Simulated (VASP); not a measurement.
Write the native input for VASP 6.6.1 that does the following.

- Task: relaxation of cell and atoms
- Functional: PBE
- Dispersion: D3(BJ)
- Potentials or basis: VASP PAW PBE potentials, release 64 (Si, O)
- Cutoff: 600 eV
- k mesh: 6 × 6 × 5
- Occupations: gaussian, width 0.03 eV
- Spin: no spin polarisation
- Further INCAR settings: ALGO = Normal; EDIFF = 1e-06; IBRION = 2; EDIFFG = -0.01; NSW = 90; ISIF = 3

The structure of SiO2 (Quartz) lies in POSCAR:

```
SiO2
1.0
    4.9158000000      0.0000000000      0.0000000000
   -2.4579000000      4.2572076799      0.0000000000
    0.0000000000      0.0000000000      5.4091000000
Si O
3 6
Direct
    0.5303000000      0.0000000000      0.3333333333
    0.0000000000      0.5303000000      0.6666666667
    0.4697000000      0.4697000000      0.0000000000
    0.1462000000      0.4142000000      0.8810000000
    0.5858000000      0.7320000000      0.2143333333
    0.2680000000      0.8538000000      0.5476666667
    0.4142000000      0.1462000000      0.1190000000
    0.7320000000      0.5858000000      0.7856666667
    0.8538000000      0.2680000000      0.4523333333
```

These files were run (other wordings do the same):

INCAR

```
PREC = Accurate
ENCUT = 600
EDIFF = 1E-6
ISMEAR = 0
SIGMA = 0.03
LREAL = F
LASPH = T
NELM = 80
ALGO = Normal
ISIF = 3
LWAVE = F
LCHARG = F
GGA = PE
IVDW = 12
IBRION = 2
NSW = 90
EDIFFG = -0.01
KPAR = 4
```

KPOINTS

```
Automatic mesh
0
Gamma
  6 6 5
```

Potentials or basis: VASP PAW PBE potentials, release 64 (Si, O).

Command:

```console
$ cat potpaw_PBE.64/Si/POTCAR potpaw_PBE.64/O/POTCAR > POTCAR
$ mpirun -np 4 vasp_std > vasp.out
```

Results of the run:

```json
{"Energy gained by relaxing": "6.2 meV/atom", "Ionic steps": "24", "Pressure after relaxing": "0.0 GPa", "Largest force after relaxing": "0.009 eV/Å", "Band gap on the k mesh": "5.85 eV, indirect (least direct gap 6.12 eV)", "Dispersion energy per atom": "-0.143 eV"}
```

Caveat: an odd mesh through Γ misses points on the zone boundary, where band edges often lie.

Wall time 5.4 min on 4 MPI ranks on Intel(R) Xeon(R) 6975P-C (Granite Rapids), on a shared host, peak memory 0.33 GiB a rank.
